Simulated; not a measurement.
# Formation energy of MgBr2

The computed numbers are results of PBE, scalar-relativistic (no spin polarisation) in a plane-wave PAW code at 420 eV, 10×10×6 k-mesh, Gaussian smearing of 0.05 eV; PAW files: the program's generated set soft_2.

The chain of runs began from a cell as deposited in COD, expanded in volume. Of that entry: the entry's cell lengths or inner coordinates differ somewhat from later room-temperature determinations. The relaxation kept the space group but changed the cell's proportions, one axis by 9 % at equal volume, so the results may not describe the measured structure. The database's entry of this formula in the relaxed cell's space group, P-3m1, has axes of 3.810 × 3.810 × 6.260 Å and 26.23 Å³/atom (1963), the relaxed one 3.883 × 3.883 × 7.275 Å and 31.67.

It takes space group P-3m1 (No. 164, trigonal). The conventional cell has a = 3.883 Å, b = 3.883 Å, c = 7.275 Å, α = 90.00°, β = 90.00°, γ = 120.00°. Mg (site symmetry -3m) is surrounded by 6 Br at 2.70 Å. Br (site symmetry 3m) is surrounded by 3 Mg at 2.70 Å. (Shells end 15 % past the nearest neighbour.)

The elements were computed in their standard states with the same datasets, cutoff and functional. Total energies depend on the potentials used, so only differences within one code and one set of settings carry meaning.

Energy of the relaxed cell (3 atoms, smearing extrapolated to zero): -7494.693 eV. Elements, in eV/atom: Mg -1923.800, Br -2783.181.

What is the formation energy?

[-7494.693 − (1 × -1923.800 + 2 × -2783.181)] / 3 = -1.51 eV/atom, or -146 kJ per mole of atoms.

The value is for 0 K, without zero-point energy. Uncorrected semilocal values for oxides, chalcogenides and halides often miss by tenths of an eV an atom. A negative value shows stability against the elements alone, not against other compounds or structures.

Bader charges against formal ones: Mg +1.67 (+2), Br −0.84 (−1). The cations give up 84 % of the formal charge; Bader charges stay under formal ones because the anions' density reaches into the cations' basins, though a share this high marks a strongly ionic bond.

Formal charges Mg²⁺, Br⁻ balance and leave closed shells on every ion, so a band insulator is expected, and the gap is 4.47 eV.

Kohn–Sham gaps of semilocal functionals lie under measured ones, often by a third or more. The structure is built of weakly bound layers, and this functional has no dispersion term, so their spacing and all that hangs on it (volume, the soft elastic constants, low modes, dielectric constants) are poorly given.

Time and hardware: the PBE single point behind this (3 atoms in its input) took 23 s of wall time on 2 threads of Arm Neoverse V2, with a peak memory of 0.51 GiB. Command: `dft run input.yaml --threads 2 --pin off --max-ram 2662MiB --backend cpu --events-out ev --progress --plain --runs-dir out`. The host was shared, and the program was a development build.
